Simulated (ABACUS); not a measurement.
# Ge2Mo (I4/mmm) in ABACUS: a series of runs

One crystal, Ge2Mo, is run at these levels: PBE; tasks: equation of state.

All numbers are computed with ABACUS 3.10.1; they aren't measurements. Logs are shortened: lines on timing, memory, paths and dates and some standing lists are left out, and cuts for length are marked.

### Step 1. Starting point

It takes space group I4/mmm (No. 139, tetragonal). The conventional cell has a = 3.320 Å, b = 3.320 Å, c = 8.186 Å, α = 90.00°, β = 90.00°, γ = 90.00°. Mo (site symmetry 4/mmm) is surrounded by 10 Ge at 2.70 to 2.77 Å. Around Ge (site symmetry 4mm) lie 5 Ge at 2.65 to 2.76 Å and 5 Mo at 2.70 to 2.77 Å.

The cell comes from a database or a generator and needn't be the stable form of this composition.

### Step 2. Equation of state, PBE, 14.14 Å³/atom (volume scaled by 0.94)

Contents of INPUT:

```
INPUT_PARAMETERS
suffix              Ge2Mo
calculation         scf
basis_type          lcao
pseudo_dir          ./
orbital_dir         ./
symmetry            1
dft_functional      pbe
ecutwfc             100
pseudo_rcut         10
nspin               1
nbands              26
ks_solver           genelpa
smearing_method     fd
smearing_sigma      0.00367493
scf_thr             1e-07
scf_nmax            100
mixing_type         broyden
mixing_beta         0.7
cal_force           1
cal_stress          1
out_mul             1
```

Contents of STRU:

```
ATOMIC_SPECIES
Mo 95.9500 Mo.upf
Ge 72.6300 Ge.upf

NUMERICAL_ORBITAL
Mo_confined-atom_7au_2s1p1d.orb
Ge_confined-atom_7au_1s1p1d.orb

LATTICE_CONSTANT
1.8897261246

LATTICE_VECTORS
-1.6262074357 1.6262074357 4.0096317354
1.6262074357 -1.6262074357 4.0096317354
1.6262074357 1.6262074357 -4.0096317354

ATOMIC_POSITIONS
Direct

Mo
0.0
1
0.0000000000 0.0000000000 0.0000000000 1 1 1

Ge
0.0
2
0.3383257100 0.3383257100 0.0000000000 1 1 1
0.6616742900 0.6616742900 0.0000000000 1 1 1
```

Contents of KPT:

```
K_POINTS
0
Gamma
11 11 11 0 0 0
```

Potentials or basis: PseudoDojo NC SR 0.4.1 PBE standard, SZ LCAO (the cutoffs set its grid).

The run is started by

```
> OMP_NUM_THREADS=1 mpirun -np 4 abacus > log
```

running log:

```text
ABACUS v3.10.1

               Atomic-orbital Based Ab-initio Computation at UStc

 ------------------------------------------------------------------------------------

 READING GENERAL INFORMATION
                           global_out_dir = OUT.Ge2Mo/
                           global_in_card = INPUT
                               pseudo_dir = ./
                              orbital_dir = ./
                                    DSIZE = 4
                                    GSIZE = 1

 READING UNITCELL INFORMATION
                                    ntype = 2
                  lattice constant (Bohr) = 1.88973
              lattice constant (Angstrom) = 1

 READING ATOM TYPE 1
                               atom label = Mo
                      L=0, number of zeta = 2
                      L=1, number of zeta = 1
                      L=2, number of zeta = 1
             number of atom for this type = 1

 READING ATOM TYPE 2
                               atom label = Ge
                      L=0, number of zeta = 1
                      L=1, number of zeta = 1
                      L=2, number of zeta = 1
             number of atom for this type = 2

                        TOTAL ATOM NUMBER = 3
DIRECT COORDINATES
    atom                   x                   y                   z     mag                  vx                  vy                  vz
taud_Mo1            0.0000000000        0.0000000000        0.0000000000  0.0000        0.0000000000        0.0000000000        0.0000000000
taud_Ge1            0.3383257100        0.3383257100        0.0000000000  0.0000        0.0000000000        0.0000000000        0.0000000000
taud_Ge2            0.6616742900        0.6616742900        0.0000000000  0.0000        0.0000000000        0.0000000000        0.0000000000

                          Volume (Bohr^3) = 286.229
                             Volume (A^3) = 42.4146

 Lattice vectors: (Cartesian coordinate: in unit of a_0)
             -1.62621            +1.62621            +4.00963
             +1.62621            -1.62621            +4.00963
             +1.62621            +1.62621            -4.00963
 Reciprocal vectors: (Cartesian coordinate: in unit of 2 pi/a_0)
                   +0           +0.307464             +0.1247
            +0.307464                  +0             +0.1247
            +0.307464           +0.307464                  +0
 The esolver type has been set to : ksdft_lcao

                PAO radial cut off (Bohr) = 10

 Read in pseudopotential file is Mo.upf
                     pseudopotential type = NC
          exchange-correlation functional = PBE
                 nonlocal core correction = 1
                        valence electrons = 14
                                     lmax = 2
                           number of zeta = 4
                     number of projectors = 6
                           L of projector = 0
[... 5 lines left out ...]
                PAO radial cut off (Bohr) = 10

 Read in pseudopotential file is Ge.upf
                     pseudopotential type = NC
          exchange-correlation functional = PBE
                 nonlocal core correction = 1
                        valence electrons = 14
                                     lmax = 2
                           number of zeta = 3
                     number of projectors = 6
                           L of projector = 0
                           L of projector = 0
                           L of projector = 1
                           L of projector = 1
                           L of projector = 2
                           L of projector = 2
     initial pseudo atomic orbital number = 28

 SETUP THE ELECTRONS NUMBER
            electron number of element Mo = 14
      total electron number of element Mo = 14
            electron number of element Ge = 14
      total electron number of element Ge = 28
            AUTOSET number of electrons:  = 42
                           occupied bands = 21
                                   NLOCAL = 28
                                   NBANDS = 26
                                   NBANDS = 26
                                   NLOCAL = 28

%%%%%%%%%%%%%%%%%%%%%%%%%%%%%%%%%%%%%%%%%%%%%%%%%%%%%%%%%%%%%%%%%%%%%%%%%%%%%%%%%%%%%%%%%%%%%%%%%%%%%%%%%%
 Warning: the number of valence electrons in pseudopotential > 6 for Mo: [Kr] 4d5 5s1
 Warning: the number of valence electrons in pseudopotential > 4 for Ge: [Ar] 3d10 4s2 4p2
 Pseudopotentials with additional electrons can yield (more) accurate outcomes, but may be less efficient.
 If you're confident that your chosen pseudopotential is appropriate, you can safely ignore this warning.
%%%%%%%%%%%%%%%%%%%%%%%%%%%%%%%%%%%%%%%%%%%%%%%%%%%%%%%%%%%%%%%%%%%%%%%%%%%%%%%%%%%%%%%%%%%%%%%%%%%%%%%%%%

 SETUP THE PLANE WAVE BASIS
 energy cutoff for charge/potential (unit:Ry) = 400
            fft grid for charge/potential = [ 60, 60, 60 ]
[... 63 lines left out ...]
[... 22 lines left out ...]
      29 -0.27272727  0.36363636 -0.09090909  0.0120      40
      30 -0.27272727  0.27272727  0.00000000  0.0030      41
[... 96 further k points ...]

                               nkstot now = 126
[... K-POINTS DIRECT COORDINATES: 126 rows ...]

           k-point number in this process = 126
       minimum distributed K point number = 126
[... stars of the k points ...]

[... K-POINTS CARTESIAN COORDINATES: 126 rows ...]

[... K-POINTS DIRECT COORDINATES: 126 rows ...]

 SETUP PLANE WAVES FOR WAVE FUNCTIONS
     energy cutoff for wavefunc (unit:Ry) = 100
              fft grid for wave functions = [ 60, 60, 60 ]
                    number of plane waves = 7059
                         number of sticks = 673

 PARALLEL PW FOR WAVE FUNCTIONS
     PROC   COLUMNS(POT)             PW
        1            168           1765
        2            169           1765
        3            168           1764
        4            168           1765
 --------------- sum -------------------
        4            673           7059

 SET NONLOCAL PSEUDOPOTENTIAL PROJECTORS
 SET NONLOCAL PSEUDOPOTENTIAL PROJECTORS
 max number of nonlocal projetors among all species is 6

 -------------------------------------------
 SELF-CONSISTENT
 -------------------------------------------

 SETUP SEARCHING RADIUS FOR PROGRAM TO SEARCH ADJACENT ATOMS
                  longest orb rcut (Bohr) = 7
   longest nonlocal projector rcut (Bohr) = 1.94
                     search radius (Bohr) = 17.9
              searching radius is (Bohr)) = 17.9
         searching radius unit is (Bohr)) = 1.89
                         PeriodicBoundary = 1
                        Radius(unit:lat0) = 9.46
                                   glayer = [ 5, 5, 6 ]
                             glayer_minus = [ 4, 4, 5 ]

Find the coordinate range of the input atom(unit:lat0).
                                  min_tau = [ -21.1, -21.1, -52.1 ]
                                  max_tau = [ 21.1, 21.1, 57.4 ]
                                BoxNumber = [ 9, 9, 11 ]

 SETUP EXTENDED REAL SPACE GRID FOR GRID INTEGRATION
                          real space grid = [ 60, 60, 60 ]
                 big cell numbers in grid = [ 20, 20, 20 ]
             meshcell numbers in big cell = [ 3, 3, 3 ]
                        extended fft grid = [ 25, 25, 33 ]
                dimension of extened grid = [ 71, 71, 87 ]
                            UnitCellTotal = 125
              Atom number in sub-FFT-grid = 3
    Local orbitals number in sub-FFT-grid = 28
                                ParaV.nnr = 12260
                                 init_chg = atomic

 LCAO ALGORITHM --------------- ION=   1  ELEC=   1--------------------------------

 Density error is 0.0242017937804
----------------------------------------------------------
     Energy           Rydberg                 eV
----------------------------------------------------------
 E_KohnSham     -497.6511762173      -6770.8916129577
 E_Harris       -498.6618699176      -6784.6428062147
 E_Fermi        1.5099365999         20.5437413768
----------------------------------------------------------
[... 69 lines left out ...]
 Density error is 4.52211659348e-08
----------------------------------------------------------
     Energy           Rydberg                 eV
----------------------------------------------------------
 E_KohnSham     -497.6751855800      -6771.2182770954
 E_KS(sigma->0) -497.6750210684      -6771.2160388006
 E_Harris       -497.6751849223      -6771.2182681475
 E_band         -4.0174987587        -54.6608748267
 E_one_elec     -112.7274674916      -1533.7358789959
 E_Hartree      94.6482334081        1287.7552799842
 E_xc           -108.6439456368      -1478.1767138631
 E_Ewald        -370.9516768365      -5047.0564876311
 E_entropy(-TS) -0.0003290231        -0.0044765895
 E_descf        0.0000000000         0.0000000000
 E_exx          0.0000000000         0.0000000000
 E_Fermi        1.4745255602         20.0619494648
----------------------------------------------------------

 charge density convergence is achieved
 final etot is -6771.2182771 eV
 EFERMI = 20.061949465 eV

 STATE ENERGY(eV) AND OCCUPATIONS    NSPIN == 1
 1/126 kpoint (Cartesian) = 0.0000 0.0000 0.0000 (1210 pws)
       1       -40.5260     0.00150263
       2       -14.7581     0.00150263
       3       -14.7258     0.00150263
       4       -14.7258     0.00150263
       5       -4.76582     0.00150263
       6       -4.72415     0.00150263
[... 158 lines left out ...]
      25        25.0423    6.62599e-46
      26        27.0194    4.44727e-63

[... levels at 120 further k points ...]

 correction force for each atom along direction 1 is -1.06766e-14
 correction force for each atom along direction 2 is -2.66384e-14
 correction force for each atom along direction 3 is -3.46713e-15
------------------------------------------------------------------------------------------
 TOTAL-FORCE (eV/Angstrom)
------------------------------------------------------------------------------------------
                       Mo1         0.0000000000         0.0000000000         0.0000000000
                       Ge1         0.0000000000         0.0000000000        -0.5113406075
                       Ge2         0.0000000000         0.0000000000         0.5113406075
------------------------------------------------------------------------------------------

----------------------------------------------------------------
 TOTAL-STRESS (KBAR)
----------------------------------------------------------------
       314.7408345594         0.0000000000         0.0000000000
         0.0000000000       314.7408345594         0.0000000000
        -0.0000000000         0.0000000000       414.5818741815
----------------------------------------------------------------
 TOTAL-PRESSURE: 348.021181 KBAR

 --------------------------------------------
 !FINAL_ETOT_IS -6771.2182770953822910 eV
 --------------------------------------------
```

Wall time 7.3 s (4 MPI ranks of AMD EPYC 7B13 (Zen 3), shared host); peak memory 0.48 GiB.

These settings aren't checked as converged: the numbers below hold their error.

What came out:

```
Free energy            : -6771.2183 eV
Pressure               : 34.8 GPa
Largest force          : 0.511 eV/Å
Band gap on the k mesh : none (metal or under the smearing width)
Mulliken charges       : Mo +0.19; Ge -0.10 e
```

Caveat: the atomic orbitals were generated for these runs and aren't a published set; Mulliken charges move with the basis; the basis of atomic orbitals isn't converged, which shifts pressures, moduli and gaps.

### Step 3. Equation of state, PBE, 14.44 Å³/atom (volume scaled by 0.96)

INPUT is that of step 2.

Edit STRU of step 2 so:

```diff
@@ -12,5 +12,5 @@
 LATTICE_VECTORS
--1.6262074357 1.6262074357 4.0096317354
-1.6262074357 -1.6262074357 4.0096317354
-1.6262074357 1.6262074357 -4.0096317354
+-1.6376599780 1.6376599780 4.0378695089
+1.6376599780 -1.6376599780 4.0378695089
+1.6376599780 1.6376599780 -4.0378695089
```

KPT is that of step 2.

Potentials or basis: PseudoDojo NC SR 0.4.1 PBE standard, SZ LCAO (the cutoffs set its grid).

The run is started by

```
> OMP_NUM_THREADS=1 mpirun -np 4 abacus > log
```

Run time: 7.7 s. Hardware: 4 MPI ranks of AMD EPYC 7B13 (Zen 3), shared host; peak memory 0.48 GiB.

These settings aren't checked as converged: the numbers below hold their error.

Results:

```
Free energy            : -6771.3963 eV
Pressure               : 28.5 GPa
Largest force          : 0.419 eV/Å
Band gap on the k mesh : none (metal or under the smearing width)
Mulliken charges       : Mo +0.19; Ge -0.10 e
```

Caveat: the atomic orbitals were generated for these runs and aren't a published set; Mulliken charges move with the basis; the basis of atomic orbitals isn't converged, which shifts pressures, moduli and gaps.

### Step 4. Equation of state, PBE, 14.74 Å³/atom (volume scaled by 0.98)

INPUT is that of step 3.

Edit STRU of step 3 so:

```diff
@@ -12,5 +12,5 @@
 LATTICE_VECTORS
--1.6376599780 1.6376599780 4.0378695089
-1.6376599780 -1.6376599780 4.0378695089
-1.6376599780 1.6376599780 -4.0378695089
+-1.6489545417 1.6489545417 4.0657177649
+1.6489545417 -1.6489545417 4.0657177649
+1.6489545417 1.6489545417 -4.0657177649
```

KPT is that of step 3.

The run is started by

```
> OMP_NUM_THREADS=1 mpirun -np 4 abacus > log
```

It took 7.3 s on 4 MPI ranks of AMD EPYC 7B13 (Zen 3), shared host; peak memory 0.48 GiB.

These settings aren't checked as converged: the numbers below hold their error.

What came out:

| Item | Value |
| --- | --- |
| Free energy | -6771.5404 eV |
| Pressure | 22.8 GPa |
| Largest force | 0.334 eV/Å |
| Band gap on the k mesh | none (metal or under the smearing width) |
| Mulliken charges | Mo +0.20; Ge -0.10 e |

Caveat: the atomic orbitals were generated for these runs and aren't a published set; Mulliken charges move with the basis; the basis of atomic orbitals isn't converged, which shifts pressures, moduli and gaps.

### Step 5. Equation of state, PBE, 15.04 Å³/atom

INPUT is that of step 4.

Edit STRU of step 4 so:

```diff
@@ -12,5 +12,5 @@
 LATTICE_VECTORS
--1.6489545417 1.6489545417 4.0657177649
-1.6489545417 -1.6489545417 4.0657177649
-1.6489545417 1.6489545417 -4.0657177649
+-1.6600964644 1.6600964644 4.0931896642
+1.6600964644 -1.6600964644 4.0931896642
+1.6600964644 1.6600964644 -4.0931896642
```

KPT is that of step 4.

The run is started by

```
> OMP_NUM_THREADS=1 mpirun -np 4 abacus > log
```

Wall time 7.3 s (4 MPI ranks of AMD EPYC 7B13 (Zen 3), shared host); peak memory 0.48 GiB.

These settings aren't checked as converged: the numbers below hold their error.

Results:

```
Free energy            : -6771.6542 eV
Pressure               : 17.7 GPa
Largest force          : 0.255 eV/Å
Band gap on the k mesh : none (metal or under the smearing width)
Mulliken charges       : Mo +0.20; Ge -0.10 e
```

Caveat: the atomic orbitals were generated for these runs and aren't a published set; Mulliken charges move with the basis; the basis of atomic orbitals isn't converged, which shifts pressures, moduli and gaps.

### Step 6. Equation of state, PBE, 15.34 Å³/atom (volume scaled by 1.02)

INPUT is that of step 5.

Edit STRU of step 5 so:

```diff
@@ -12,5 +12,5 @@
 LATTICE_VECTORS
--1.6600964644 1.6600964644 4.0931896642
-1.6600964644 -1.6600964644 4.0931896642
-1.6600964644 1.6600964644 -4.0931896642
+-1.6710908011 1.6710908011 4.1202976705
+1.6710908011 -1.6710908011 4.1202976705
+1.6710908011 1.6710908011 -4.1202976705
```

KPT is that of step 5.

Potentials or basis: PseudoDojo NC SR 0.4.1 PBE standard, SZ LCAO (the cutoffs set its grid).

The run is started by

```
> OMP_NUM_THREADS=1 mpirun -np 4 abacus > log
```

Wall time 6.7 s (4 MPI ranks of AMD EPYC 7B13 (Zen 3), shared host); peak memory 0.48 GiB.

These settings aren't checked as converged: the numbers below hold their error.

What came out:

```yaml
Free_energy: -6771.7407 eV
Pressure: 13.1 GPa
Largest_force: 0.181 eV/Å
Band_gap_on_the_k_mesh: none (metal or under the smearing width)
Mulliken_charges: Mo +0.20; Ge -0.10 e
```

Caveat: the atomic orbitals were generated for these runs and aren't a published set; Mulliken charges move with the basis; the basis of atomic orbitals isn't converged, which shifts pressures, moduli and gaps.

### Step 7. Equation of state, PBE, 15.64 Å³/atom (volume scaled by 1.04)

INPUT is that of step 6.

Edit STRU of step 6 so:

```diff
@@ -12,5 +12,5 @@
 LATTICE_VECTORS
--1.6710908011 1.6710908011 4.1202976705
-1.6710908011 -1.6710908011 4.1202976705
-1.6710908011 1.6710908011 -4.1202976705
+-1.6819423442 1.6819423442 4.1470535999
+1.6819423442 -1.6819423442 4.1470535999
+1.6819423442 1.6819423442 -4.1470535999
```

KPT is that of step 6.

The run is started by

```
> OMP_NUM_THREADS=1 mpirun -np 4 abacus > log
```

Wall time 7.2 s (4 MPI ranks of AMD EPYC 7B13 (Zen 3), shared host); peak memory 0.48 GiB.

These settings aren't checked as converged: the numbers below hold their error.

What came out:

| Property | Result |
| --- | --- |
| Free energy | -6771.8027 eV |
| Pressure | 9.0 GPa |
| Largest force | 0.113 eV/Å |
| Band gap on the k mesh | none (metal or under the smearing width) |
| Mulliken charges | Mo +0.21; Ge -0.10 e |

Caveat: the atomic orbitals were generated for these runs and aren't a published set; Mulliken charges move with the basis; the basis of atomic orbitals isn't converged, which shifts pressures, moduli and gaps.

### Step 8. Equation of state, PBE, 15.94 Å³/atom (volume scaled by 1.06)

INPUT is that of step 7.

Edit STRU of step 7 so:

```diff
@@ -12,5 +12,5 @@
 LATTICE_VECTORS
--1.6819423442 1.6819423442 4.1470535999
-1.6819423442 -1.6819423442 4.1470535999
-1.6819423442 1.6819423442 -4.1470535999
+-1.6926556416 1.6926556416 4.1734686662
+1.6926556416 -1.6926556416 4.1734686662
+1.6926556416 1.6926556416 -4.1734686662
```

KPT is that of step 7.

The run is started by

```
> OMP_NUM_THREADS=1 mpirun -np 4 abacus > log
```

Wall time 7.6 s (4 MPI ranks of AMD EPYC 7B13 (Zen 3), shared host); peak memory 0.48 GiB.

These settings aren't checked as converged: the numbers below hold their error.

Results:

```
Free energy            : -6771.8425 eV
Pressure               : 5.3 GPa
Largest force          : 0.049 eV/Å
Band gap on the k mesh : none (metal or under the smearing width)
Mulliken charges       : Mo +0.21; Ge -0.11 e
```

Caveat: the atomic orbitals were generated for these runs and aren't a published set; Mulliken charges move with the basis; the basis of atomic orbitals isn't converged, which shifts pressures, moduli and gaps.

### Step 9. Equation of state, PBE

Potentials or basis: PseudoDojo NC SR 0.4.1 PBE standard, SZ LCAO (the cutoffs set its grid).

No new run: the results of the series are fitted here.

These settings aren't checked as converged: the numbers below hold their error.

What came out:

```yaml
Equilibrium_volume: "16.43 Å³/atom (rough: see the caveat)"
Bulk_modulus_at_fixed_shape_and_positions: 163 GPa (rough)
```

Caveat: the atomic orbitals were generated for these runs and aren't a published set; the minimum lies near or beyond the end of the volumes run; the cell was scaled at fixed shape and fractional positions, which overstates the stiffness of a crystal with free parameters, most of all of layers and chains; the basis of atomic orbitals isn't converged, which shifts pressures, moduli and gaps.
